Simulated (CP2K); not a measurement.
Crystal: ThP.

```
Th P
1.0
     4.11819    0.00000    0.00000
     2.05909    3.56646    0.00000
     2.05909    1.18882    3.36249
Th P
1 1
Cartesian
  4.1182 2.3776 1.6812
  0.0000 0.0000 0.0000
```

* Program: CP2K 2026.2
* Task: single point
* Functional: PBE
* Potentials or basis: GTH_POTENTIALS Th GTH-PBE-q12; POTENTIAL_UZH P GTH-PBE-q5; DZVP-MOLOPT-SR-GTH, DZVP-MOLOPT-PBE-GTH basis
* Density cutoff: 6123 eV
* k mesh: 8 × 8 × 8
* Occupations: fermi-dirac, width 0.05 eV
* Spin: no spin polarisation

On this cell: pressure 1.9 GPa; largest force zero by symmetry; band gap on the k mesh none (metal or under the smearing width).

The same run follows on a disturbed copy (atoms moved at random, drawn with an rms of 0.05 Å):

```
Th P
1.0
     4.11819    0.00000    0.00000
     2.05909    3.56646    0.00000
     2.05909    1.18882    3.36249
Th P
1 1
Cartesian
  4.1226 2.4298 1.6777
  0.0298 0.0344 0.0465
```

Task: What does the disturbed cell give?

Result: The energy (extrapolated to zero smearing) moves by +7.2 meV/atom; pressure 2.0 GPa; largest force 0.487 eV/Å; band gap on the k mesh none (metal or under the smearing width).

Forces on the atoms (eV/Å):
```
Th   0.211 -0.147  0.414
P   -0.211  0.147 -0.414
```

Stress tensor (GPa, compression positive):
```
 2.11 -0.09  0.10
-0.09  1.99 -0.06
 0.10 -0.06  1.98
```

Caveats: spin-orbit coupling is left out, which moves the levels of the heavy elements; the basis of atomic orbitals isn't converged, which shifts pressures, moduli and gaps.

Time and hardware: of two timed runs behind this (PBE single point; inputs of 2 atoms), the shorter took 96 s of wall time and the longer 2.6 min, on 4 threads of Arm Neoverse V1. Launch command: `OMP_NUM_THREADS=4 cp2k.psmp -i thp_scf.inp -o thp_scf.out`. The hosts were shared with other jobs, which can slow a run.
